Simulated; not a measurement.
HgSe:

```
CELL_PARAMETERS angstrom
0.00000 2.90461 2.90461
2.90461 0.00000 2.90461
2.90461 2.90461 0.00000
ATOMIC_POSITIONS crystal
Hg 0.00000 0.00000 0.00000
Se 0.50000 0.50000 0.50000
```

Measurements of this composition are mostly on another form, of space group No. 216.

```yaml
Program: an electronic-structure code
Task: relaxation of cell and atoms
Functional: PBE
Dispersion: D3(BJ)
Potentials_or_basis: built-in PAW
Cutoff: "420 eV (not typed: the program's choice for these potentials)"
k_mesh: 8 × 8 × 8
Occupations: fermi-dirac, width 0.05 eV
Spin: no spin polarisation
```

At the start: volume 24.51 Å³/atom.

How do energy, volume and symmetry change on relaxing?

It ends after 5 steps and the volume is 23.26 Å³/atom (-5.1 %); space group Fm-3m (No. 225, to 0.05 Å).

The path:
| step | energy change (eV) | largest force (eV/Å) | volume (Å³) |
| --- | --- | --- | --- |
| 1 | 0.0000 | 0.0000 | 49.01 |
| 2 | -0.0165 | 0.0000 | 45.11 |
| 3 | -0.0255 | 0.0000 | 46.67 |
| 4 | -0.0256 | 0.0000 | 46.52 |
| 5 | -0.0251 | 0.0000 | 46.52 |

Final structure:
```
CELL_PARAMETERS angstrom
0.00000 2.85454 2.85454
2.85454 0.00000 2.85454
2.85454 2.85454 0.00000
ATOMIC_POSITIONS crystal
Hg 0.00000 0.00000 0.00000
Se 0.50000 0.50000 0.50000
```

Caveat: the plane-wave basis is chosen anew once the cell has moved, so the energies of steps on either side of that aren't comparable; pairwise dispersion overbinds metals, which lowers pressure and volume.

The PBE+D3(BJ) cell relaxation behind this (2 atoms in its input) took 5.8 s of wall time on 2 threads of Arm Neoverse V1, with a peak memory of 0.34 GiB. Launch command: `dft run input.yaml --threads 2 --pin off --max-ram 5632MiB --backend cpu --events-out ev --progress --plain --runs-dir out`. The host was shared with other jobs. The program was a development build.
